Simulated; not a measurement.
# A series in volume per atom on ScS

All results are calculated. Periodic Kohn-Sham DFT of a crystal at fixed atoms; pressure and stress are positive in compression; the energy is the free energy less that of spherical unpolarised free atoms; site moments are those in the method's own spheres, positive along +z.

Cell of the first row (space group Fm-3m, No. 225):
```
CELL_PARAMETERS angstrom
0.00000 2.53070 2.53070
2.53070 0.00000 2.53070
2.53070 2.53070 0.00000
ATOMIC_POSITIONS crystal
Sc 0.50000 0.50000 0.50000
S 0.00000 0.00000 0.00000
```

Settings of every row: method all-electron LAPW; functional PBE; relativity scalar; k mesh 10x10x10; filling fermi-dirac; smearing width 0.02 eV; basis error target 0.25 meV/atom; nucleus gaussian.

Atom start moment: 0 on all atoms.

```
row  volume per atom (Å³)  energy less free atoms (eV/atom)  pressure (GPa)
  1                16.208                           -6.1652           10.97
  2                16.716                                 ?               ?
  3                17.233                            -6.209           3.117
  4                 17.75                           -6.2138          -0.019
  5                18.267                           -6.2093          -2.706
```

Question: what energy less free atoms and pressure should row 2 give?

Worked fit of energy less free atoms. Take u = (V_r/V)^(2/3) − 1 with V_r = 17.492 Å³ an atom, which is twice the finite (Eulerian) strain; such expansions in the strain, on which the Birch-Murnaghan equation of state is built, carry the rest volume and the bulk modulus. The shown rows have u = 0.05214, 0.00999, -0.00971, -0.02849. Least squares give energy less free atoms = −6.21268 + 0.2445 × u + 12.773 × u² eV/atom; a straight line predicts inner rows, each left out in turn, worse (root mean square 0.013 against 0.0001 eV/atom). All shown rows lie on it to the printed digit. Its lowest point lies at u = -0.0096, or V = 17.75 Å³ an atom, and the curvature there gives the bulk modulus at fixed shape and fractions, B = (4/9)(1 + u)² E″(u)/V = 101 GPa. The withheld row has u = 0.03071, so the fit gives −6.21268 + 0.2445 × (0.03071) + 12.773 × (0.03071)² = -6.1931 eV/atom.

The calculation gave -6.1932 eV/atom. The fit lies 0.0001 eV/atom (0.21 % of the column's range) above it, one unit of the last digit.

Worked fit of pressure. Take u = (V_r/V)^(2/3) − 1 with V_r = 17.492 Å³ an atom, which is twice the finite (Eulerian) strain; such expansions in the strain, on which the Birch-Murnaghan equation of state is built, carry the rest volume and the bulk modulus. The shown rows have u = 0.05214, 0.00999, -0.00971, -0.02849. Least squares give pressure = 1.4842 + 159.359 × u + 432.74 × u² GPa; a straight line predicts inner rows, each left out in turn, worse (root mean square 0.43 against 0.0068 GPa). The rows lie off it by 0.000, -0.002, 0.003, -0.001. The pressure vanishes at u = -0.0096, or V = 17.75 Å³ an atom, and there the bulk modulus at fixed shape and fractions is B = −V dP/dV = (2/3)(1 + u) dP/du = 99.8 GPa. The withheld row has u = 0.03071, so the fit gives 1.4842 + 159.359 × (0.03071) + 432.74 × (0.03071)² = 6.786 GPa.

The calculation gave 6.775 GPa. The fit lies 0.011 GPa (0.08 % of the column's range) above it; its largest miss of a shown row is 0.003 GPa.

Cost: 5 timed runs behind this (inputs of 2 atoms) took 10 to 19 s of wall time each (median 11 s), on one thread (processor not recorded). The program was a development build.
